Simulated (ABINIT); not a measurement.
# NiRh (R-3m) in ABINIT: single point with PBEsol

Aim: the single point of NiRh with PBEsol.

Everything below comes from runs of ABINIT 10.8.3 (patched build). Logs are shortened: lines on timing, memory, paths and dates and some standing lists are left out, and cuts for length are marked. The log counts tension as positive stress, the text compression.

### Step 1. The structure

Symmetry: R-3m, No. 166, trigonal system. The conventional cell has a = 2.628 Å, b = 2.628 Å, c = 12.335 Å, α = 90.00°, β = 90.00°, γ = 120.00°. Around Rh (site symmetry -3m) lie 6 Ni at 2.56 Å and 6 Rh at 2.63 Å. Around Ni (site symmetry -3m) lie 6 Rh at 2.56 Å and 6 Ni at 2.63 Å.

The cell comes from a database or a generator and needn't be the stable form of this composition.

### Step 2. Single point, PBEsol, collinear spin, ferromagnetic start

Input file run.abi:

```
# Pseudopotentials
pp_dirpath "./"
pseudos "Rh.upf, Ni.upf"

# Structure
acell 4.3827739351 4.3827739351 4.3827739351 Angstrom
rprim
     0.2998394075     0.1731123627     0.9381516080
    -0.2998394075     0.1731123627     0.9381516080
     0.0000000000    -0.3462247253     0.9381516080
ntypat 2
znucl 45 28
natom 2
typat 1 2
xred
     0.5000000000     0.5000000000     0.5000000000
     0.0000000000     0.0000000000     0.0000000000

# Plane-wave basis
ecut 52.0

# k points
kptopt 1
ngkpt 9 9 9
nshiftk 1
shiftk 0.0 0.0 0.0

# Exchange and correlation
ixc -116133

# Bands and occupations
nband 22
occopt 3
tsmear 0.00183747

# Spin
nsppol 2
spinat
     0.0000000000     0.0000000000     0.6000000000
     0.0000000000     0.0000000000     1.0000000000

# SCF cycle
nstep 100
tolvrs 1.0e-10

# Output
iomode 3
prtwf 0
prteig 0
prtebands 0
prtden 1
prtvha 1
prtvclmb 1
prtpot 1
```

Potentials or basis: PseudoDojo NC SR PBEsol v0.4 stringent.

Started as:

```console
$ mpirun --bind-to none -np 4 abinit run.abi > log 2>&1
```

run.abo:

```text
.Version 10.8.3 of ABINIT
 Symmetries : space group R-3 m (#166); Bravais hR (rhombohedral)
================================================================================
 Values of the parameters that define the memory need of the present run
     intxc =       0    ionmov =       0      iscf =       7    lmnmax =       6
     lnmax =       6     mgfft =      54  mpssoang =       3    mqgrid =    3001
     natom =       2  nloc_mem =       1    nspden =       2   nspinor =       1
    nsppol =       2      nsym =      12    n1xccc =    2501    ntypat =       2
    occopt =       3   xclevel =       2
       mpw =        2994          nfft =      157464          nkpt =          85
================================================================================
================================================================================

--------------------------------------------------------------------------------
------------- Echo of variables that govern the present computation ------------
--------------------------------------------------------------------------------
 -outvars: echo values of preprocessed input variables --------
            acell      8.2822424091E+00  8.2822424091E+00  8.2822424091E+00 Bohr
              amu      1.02905500E+02  5.86900000E+01
             ecut      5.20000000E+01 Hartree
                       outvar_i_n : Printing only first  50 k-points.
              ixc     -116133
                       outvar_i_n : Printing only first  50 k-points.
         kptrlatt        9    0    0      0    9    0      0    0    9
          kptrlen      4.47001678E+01
            natom           2
            nband          22
            ngfft          54      54      54
             nkpt          85
           nspden           2
           nsppol           2
            nstep         100
             nsym          12
           ntypat           2
                       prtocc : prtvol=0, do not print more k-points.
                       1.000000  1.000000  1.000000  1.000000  1.000000  1.000000
                       1.000000  1.000000  1.000000  1.000000  1.000000  1.000000
                       1.000000  1.000000  1.000000  1.000000  1.000000  1.000000
                       0.000000  0.000000  0.000000  0.000000
                       1.000000  1.000000  1.000000  1.000000  1.000000  1.000000
                       1.000000  1.000000  1.000000  1.000000  1.000000  1.000000
                       1.000000  1.000000  1.000000  1.000000  1.000000  1.000000
                       0.000000  0.000000  0.000000  0.000000
                       1.000000  1.000000  1.000000  1.000000  1.000000  1.000000
                       1.000000  1.000000  1.000000  1.000000  1.000000  1.000000
                       1.000000  1.000000  1.000000  1.000000  1.000000  1.000000
                       0.000000  0.000000  0.000000  0.000000
                       1.000000  1.000000  1.000000  1.000000  1.000000  1.000000
                       1.000000  1.000000  1.000000  1.000000  1.000000  1.000000
                       1.000000  1.000000  1.000000  1.000000  1.000000  1.000000
                       0.000000  0.000000  0.000000  0.000000
                       1.000000  1.000000  1.000000  1.000000  1.000000  1.000000
[... 168 lines left out ...]
                       1.000000  1.000000  1.000000  1.000000  1.000000  1.000000
                       1.000000  1.000000  1.000000  1.000000  1.000000  0.000000
                       0.000000  0.000000  0.000000  0.000000
                       1.000000  1.000000  1.000000  1.000000  1.000000  1.000000
                       1.000000  1.000000  1.000000  1.000000  1.000000  1.000000
                       1.000000  1.000000  1.000000  1.000000  1.000000  0.000000
                       0.000000  0.000000  0.000000  0.000000
                       1.000000  1.000000  1.000000  1.000000  1.000000  1.000000
                       1.000000  1.000000  1.000000  1.000000  1.000000  1.000000
                       1.000000  1.000000  1.000000  1.000000  1.000000  0.000000
                       0.000000  0.000000  0.000000  0.000000
                       1.000000  1.000000  1.000000  1.000000  1.000000  1.000000
                       1.000000  1.000000  1.000000  1.000000  1.000000  1.000000
                       1.000000  1.000000  1.000000  1.000000  1.000000  0.000000
                       0.000000  0.000000  0.000000  0.000000
                       prtocc : prtvol=0, do not print more k-points.
           occopt           3
        prtebands           0
           prteig           0
           prtpot           1
         prtvclmb           1
           prtvha           1
            prtwf           0
            rprim      2.9983940750E-01  1.7311236270E-01  9.3815160800E-01
                      -2.9983940750E-01  1.7311236270E-01  9.3815160800E-01
                       0.0000000000E+00 -3.4622472530E-01  9.3815160800E-01
          spgroup         166
           spinat      0.0000000000E+00  0.0000000000E+00  6.0000000000E-01
                       0.0000000000E+00  0.0000000000E+00  1.0000000000E+00
           tolvrs      1.00000000E-10
           tsmear      1.83747000E-03 Hartree
            typat      1  2
                       outvars : Printing only first  50 k-points.
           xangst      0.0000000000E+00  2.1913879177E-10  6.1675596221E+00
                       0.0000000000E+00  0.0000000000E+00  0.0000000000E+00
            xcart      0.0000000000E+00  4.1411230001E-10  1.1654998551E+01
                       0.0000000000E+00  0.0000000000E+00  0.0000000000E+00
[... 67 lines left out ...]
 ETOT 18  -286.26521143784    -1.455E-06 1.304E-03 3.256E-02 5.254E-03 5.083E-03
 ETOT 19  -286.26521199926    -5.614E-07 1.736E-04 6.249E-04 5.904E-03 8.215E-04
 ETOT 20  -286.26521200349    -4.228E-09 9.005E-04 3.811E-04 7.760E-04 2.498E-04
 ETOT 21  -286.26521201093    -7.448E-09 1.196E-04 7.940E-06 4.220E-04 3.766E-04
 ETOT 22  -286.26521201102    -8.208E-11 4.754E-04 3.140E-07 1.947E-04 2.118E-04
 ETOT 23  -286.26521201093     8.197E-11 8.112E-05 8.905E-07 1.943E-04 2.306E-05
 ETOT 24  -286.26521201095    -1.563E-11 2.745E-04 5.823E-09 1.489E-05 3.233E-05
 ETOT 25  -286.26521201096    -7.901E-12 5.452E-05 1.908E-09 2.380E-05 8.529E-06
 ETOT 26  -286.26521201095     1.052E-11 1.550E-04 3.262E-11 6.444E-06 2.085E-06

 At SCF step   26       vres2   =  3.26E-11 < tolvrs=  1.00E-10 =>converged.

 Cartesian components of stress tensor (hartree/bohr^3)
  sigma(1 1)=  1.19204189E-04  sigma(3 2)= -1.83872162E-12
  sigma(2 2)=  1.19204170E-04  sigma(3 1)=  0.00000000E+00
  sigma(3 3)=  9.50346404E-05  sigma(2 1)=  0.00000000E+00

--- !ResultsGS
iteration_state: {dtset: 1, }
comment   : Summary of ground state results
lattice_vectors:
- [  2.4833427,   1.4337586,   7.7699990, ]
- [ -2.4833427,   1.4337586,   7.7699990, ]
- [  0.0000000,  -2.8675171,   7.7699990, ]
lattice_lengths: [   8.28224,    8.28224,    8.28224, ]
lattice_angles: [ 34.896,  34.896,  34.896, ] # degrees, (23, 13, 12)
lattice_volume:   1.6599113E+02
convergence: {deltae:  1.052E-11, res2:  3.262E-11, residm:  1.550E-04, diffor: null, }
etotal    :  -2.86265212E+02
entropy   :   0.00000000E+00
fermie    :   5.10767072E-01
cartesian_stress_tensor: # hartree/bohr^3
- [  1.19204189E-04,   0.00000000E+00,   0.00000000E+00, ]
- [  0.00000000E+00,   1.19204170E-04,  -1.83872162E-12, ]
- [  0.00000000E+00,  -1.83872162E-12,   9.50346404E-05, ]
pressure_GPa:  -3.2701E+00
xred      :
- [  5.0000E-01,   5.0000E-01,   5.0000E-01, Rh]
- [  0.0000E+00,   0.0000E+00,   0.0000E+00, Ni]
cartesian_forces: # hartree/bohr
- [ -0.00000000E+00,  -0.00000000E+00,  -0.00000000E+00, ]
- [ -0.00000000E+00,  -0.00000000E+00,  -0.00000000E+00, ]
force_length_stats: {min:   0.00000000E+00, max:   0.00000000E+00, mean:   0.00000000E+00, }
...

 Integrated electronic and magnetization densities in atomic spheres:
 ------------------------------------------------------------------------------------------------------------
 Radius=ratsph(iatom), smearing ratsm=  0.0000. Diff(up-dn)=approximate z local magnetic moment.
    Atom    Radius    up_density   dn_density  Total(up+dn)  Diff(up-dn)
    1 Rh   2.00000     7.036790     7.036789     14.073579     0.000001
    2 Ni   2.00000     8.161330     8.161328     16.322657     0.000002
 ------------------------------------------------------------------------------------------------------------
  Sum:                15.198120    15.198116     30.396236     0.000003
 Total magnetization (from the atomic spheres):                0.000003
 Total magnetization (exact up - dn):                          0.000003

================================================================================

 ----iterations are completed or convergence reached----

 Mean square residual over all n,k,spin=   19.535E-08; max=  15.500E-05
 reduced coordinates (array xred) for    2 atoms
       0.500000000000      0.500000000000      0.500000000000
       0.000000000000      0.000000000000      0.000000000000
 rms dE/dt=  0.0000E+00; max dE/dt=  0.0000E+00; dE/dt below (all hartree)
    1       0.000000000000      0.000000000000      0.000000000000
    2       0.000000000000      0.000000000000      0.000000000000

 cartesian coordinates (angstrom) at end:
    1      0.00000000000000     0.00000000021914     6.16755962207183
    2      0.00000000000000     0.00000000000000     0.00000000000000

 cartesian forces (hartree/bohr) at end:
    1     -0.00000000000000    -0.00000000000000    -0.00000000000000
    2     -0.00000000000000    -0.00000000000000    -0.00000000000000
 frms,max,avg= 0.0000000E+00 0.0000000E+00   0.000E+00  0.000E+00  0.000E+00 h/b

 cartesian forces (eV/Angstrom) at end:
    1     -0.00000000000000    -0.00000000000000    -0.00000000000000
    2     -0.00000000000000    -0.00000000000000    -0.00000000000000
 frms,max,avg= 0.0000000E+00 0.0000000E+00   0.000E+00  0.000E+00  0.000E+00 e/A
 length scales=  8.282242409106  8.282242409106  8.282242409106 bohr
              =  4.382773935100  4.382773935100  4.382773935100 angstroms
 Fermi (or HOMO) energy (hartree) =   0.51077   Average Vxc (hartree)=  -0.52807
 Magnetization (Bohr magneton)=  3.37813874E-06
 Total spin up =  1.75000017E+01   Total spin down =  1.74999983E+01
 Eigenvalues (hartree) for nkpt=  85  k points, SPIN UP:
 kpt#   1, nband= 22, wtk=  0.00137, kpt=  0.0000  0.0000  0.0000 (reduced coord)
  -3.26694   -2.38106   -1.82180   -1.81184   -1.81184   -1.19962   -1.18835   -1.18835
   0.20045    0.30383    0.39920    0.39920    0.43155    0.43155    0.43764    0.48022
   0.48022    0.52664    0.52664    0.53683    0.81027    1.12896
      occupation numbers for kpt#   1
   1.00000    1.00000    1.00000    1.00000    1.00000    1.00000    1.00000    1.00000
   1.00000    1.00000    1.00000    1.00000    1.00000    1.00000    1.00000    1.00000
   1.00000    0.00018    0.00018    0.00000    0.00000    0.00000
 prteigrs : prtvol=0 or 1, do not print more k-points.

 Eigenvalues (hartree) for nkpt=  85  k points, SPIN DOWN:
 kpt#   1, nband= 22, wtk=  0.00137, kpt=  0.0000  0.0000  0.0000 (reduced coord)
  -3.26694   -2.38106   -1.82180   -1.81184   -1.81184   -1.19962   -1.18835   -1.18835
   0.20045    0.30383    0.39920    0.39920    0.43155    0.43155    0.43764    0.48022
   0.48022    0.52664    0.52664    0.53683    0.81027    1.12896
      occupation numbers for kpt#   1
   1.00000    1.00000    1.00000    1.00000    1.00000    1.00000    1.00000    1.00000
   1.00000    1.00000    1.00000    1.00000    1.00000    1.00000    1.00000    1.00000
   1.00000    0.00018    0.00018    0.00000    0.00000    0.00000
 prteigrs : prtvol=0 or 1, do not print more k-points.

--- !EnergyTerms
iteration_state     : {dtset: 1, }
comment             : Components of total free energy in Hartree
kinetic             :  1.19984820319060E+02
hartree             :  6.80235419899868E+01
xc                  : -4.04672078880708E+01
Ewald energy        : -2.02802189184750E+02
psp_core            :  8.57016893536970E+00
local_psp           : -2.18621207142904E+02
non_local_psp       : -2.09518495585183E+01
internal            : -2.86263922529826E+02
'-kT*entropy'       : -1.28948112116306E-03
total_energy        : -2.86265212010947E+02
total_energy_eV     : -7.78967325281753E+03
band_energy         : -2.15054159801232E+01
...

 Cartesian components of stress tensor (hartree/bohr^3)
  sigma(1 1)=  1.19204189E-04  sigma(3 2)= -1.83872162E-12
  sigma(2 2)=  1.19204170E-04  sigma(3 1)=  0.00000000E+00
  sigma(3 3)=  9.50346404E-05  sigma(2 1)=  0.00000000E+00

-Cartesian components of stress tensor (GPa)         [Pressure= -3.2701E+00 GPa]
- sigma(1 1)=  3.50710834E+00  sigma(3 2)= -5.40970577E-08
- sigma(2 2)=  3.50710776E+00  sigma(3 1)=  0.00000000E+00
- sigma(3 3)=  2.79601565E+00  sigma(2 1)=  0.00000000E+00

== END DATASET(S) ==============================================================
================================================================================

 -outvars: echo values of variables after computation  --------
            acell      8.2822424091E+00  8.2822424091E+00  8.2822424091E+00 Bohr
           etotal     -2.8626521201E+02
            fcart     -0.0000000000E+00 -0.0000000000E+00 -0.0000000000E+00
                      -0.0000000000E+00 -0.0000000000E+00 -0.0000000000E+00
            rprim      2.9983940750E-01  1.7311236270E-01  9.3815160800E-01
                      -2.9983940750E-01  1.7311236270E-01  9.3815160800E-01
                       0.0000000000E+00 -3.4622472530E-01  9.3815160800E-01
           strten      1.1920418943E-04  1.1920416977E-04  9.5034640440E-05
                      -1.8387216190E-12  0.0000000000E+00  0.0000000000E+00
           xangst      0.0000000000E+00  2.1913879177E-10  6.1675596221E+00
                       0.0000000000E+00  0.0000000000E+00  0.0000000000E+00
             xred      5.0000000000E-01  5.0000000000E-01  5.0000000000E-01
                       0.0000000000E+00  0.0000000000E+00  0.0000000000E+00
 Calculation completed.
```

Wall time 5.9 min (4 MPI ranks of Intel Xeon Platinum 8559C (Emerald Rapids), shared host); peak memory 0.72 GiB.

Results:

```
Free energy                                           : -7789.6733 eV
Pressure                                              : -3.3 GPa
Band gap on the k mesh                                : none (metal or under the smearing width)
Net moment                                            : 0.00 μB per cell
Valence electrons inside the program's atomic spheres : Rh 14.07; Ni 16.32
```

Stress tensor (GPa, compression positive):
```
-3.51  0.00  0.00
 0.00 -3.51  0.00
 0.00  0.00 -2.80
```

Levels at points of the mesh, in eV from the Fermi level:
Spin up:
| k point | band 15 | band 16 | band 17 | band 18 | band 19 | band 20 | band 21 | band 22 |
| --- | --- | --- | --- | --- | --- | --- | --- | --- |
| (0.00, 0.00, 0.00) | -1.99 | -0.83 | -0.83 | 0.43 | 0.43 | 0.71 | 8.15 | 16.82 |
Spin down:
```tsv
k point	band 16	band 17	band 18	band 19	band 20	band 21
(0.00, 0.00, 0.00)	-0.83	-0.83	0.43	0.43	0.71	8.15
```

Caveat: small starting moments can end in a higher magnetic state in this program.
